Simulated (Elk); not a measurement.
**Rh: band structure with PBEsol**

Crystal: Rh.

```xyz
1
Lattice="0.0000 1.8979 1.8979 1.8979 0.0000 1.8979 1.8979 1.8979 0.0000" Properties=species:S:1:pos:R:3 pbc="T T T"
Rh    0.0000    0.0000    0.0000
```

```json
{
 "Program": "Elk 11.2.3 (patched build)",
 "Task": "band structure",
 "Functional": "PBEsol",
 "Potentials or basis": "APW+lo",
 "rgkmax": "8",
 "k mesh": "12 × 12 × 12",
 "Occupations": "fermi-dirac, width 0.05 eV",
 "Spin": "no spin polarisation",
 "Band path": "G-X-W-K-G-L-U-W-L-K",
 "tasks": "[0, 21]",
 "Muffin-tin radii": "Rh 2.37 bohr",
 "gmaxvr": "14",
 "lmaxapw": "9",
 "lmaxo": "8",
 "nrmtscf": "1.5",
 "nempty": "8",
 "epspot": "1e-06",
 "epsengy": "1e-05",
 "maxscl": "120",
 "tforce": "yes"
}
```

* Band gap along the path: none (metal or under the smearing width)
* Density of states at the Fermi level: 0.92 states/eV per cell

Levels at the corners of the path, in eV from the Fermi level:
```tsv
point	band 4	band 5	band 6	band 7	band 8	band 9	band 10	band 11	band 12	band 13
Γ	-46.35	-8.12	-3.16	-3.16	-3.16	-1.01	-1.01	17.64	23.56	23.56
X	-46.62	-6.44	-6.06	0.54	0.97	0.97	3.18	12.28	13.70	13.70
W	-46.63	-5.12	-3.89	-3.89	-1.24	0.99	9.65	9.65	11.43	12.71
K	-46.56	-5.62	-4.86	-2.13	-0.71	0.36	7.86	8.67	12.11	16.96
Γ	-46.35	-8.12	-3.16	-3.16	-3.16	-1.01	-1.01	17.64	23.56	23.56
L	-46.45	-6.25	-3.23	-3.23	0.55	0.55	0.62	8.63	16.76	23.00
U	-46.56	-5.62	-4.86	-2.13	-0.71	0.36	7.86	8.67	12.11	16.96
W	-46.63	-5.12	-3.89	-3.89	-1.24	0.99	9.65	9.65	11.43	12.71
L	-46.45	-6.25	-3.23	-3.23	0.55	0.55	0.62	8.63	16.76	23.00
K	-46.56	-5.62	-4.86	-2.13	-0.71	0.36	7.86	8.67	12.11	16.96
```

Run time: 10 s on 2 threads of Arm Neoverse V1, with other jobs on the host, peak memory 0.08 GiB.
